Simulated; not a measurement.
Crystal: BaTiO3 (Barioperovskite).

```
Ba Ti O
1.0
     3.98550    0.00000    0.00000
     0.00000    2.83690    2.84515
     0.00000   -2.83690    2.84515
Ba Ti O
1 1 3
Direct
  0.00000 0.00000 0.00000
  0.50000 0.51240 0.51240
  0.50000 0.99184 0.50524
  0.50000 0.50524 0.99184
  0.00000 0.48740 0.48740
```

Base run:

| Property | Result |
| --- | --- |
| Program | unnamed code |
| Functional | PBEsol |
| Potentials or basis | all-electron LAPW, scalar-relativistic |
| Cutoff | 417 eV |
| Density cutoff | 1670 eV |
| Basis error allowed | 0.001 eV/atom |
| k mesh | 7 × 7 × 7 |
| Occupations | fermi-dirac, width 0.05 eV |
| Spin | no spin polarisation |

Its results: band gap on the k mesh 1.94 eV, indirect (least direct gap 2.03 eV); pressure -3.9 GPa; largest force 0.290 eV/Å.

Problem. After a change of settings the same cell gave: band gap on the k mesh 2.33 eV, indirect (least direct gap 2.44 eV); pressure -0.9 GPa; largest force 0.315 eV/Å. Which change was it?
A. basis error allowed from 0.001 eV/atom to 0.002 eV/atom
B. functional from PBEsol to r2SCAN; basis error allowed from 0.001 eV/atom to 0.002 eV/atom
C. functional from PBEsol to LDA; basis error allowed from 0.001 eV/atom to 0.002 eV/atom

Solution. B.

Caveats: spin-orbit coupling is left out, which moves the levels of the heavy elements; an odd mesh through Γ misses points on the zone boundary, where band edges often lie (some runs).

Not every run made on this cell is shown here.

Wall times with 5 atoms in the input: r2SCAN band structure, 40 s; PBEsol band structure, 41 s; LDA band structure, 41 s; PBEsol single point, 46 s. They ran on 4 threads of AMD EPYC 7R13 (Zen 3) or Intel Xeon Platinum 8375C (Ice Lake). Launch command: `dft run input.yaml --threads 4 --pin off --max-ram 12288MiB --backend cpu --events-out ev --progress --plain --runs-dir out`. This isn't a like-for-like benchmark. The hosts were shared, and the program was a development build.
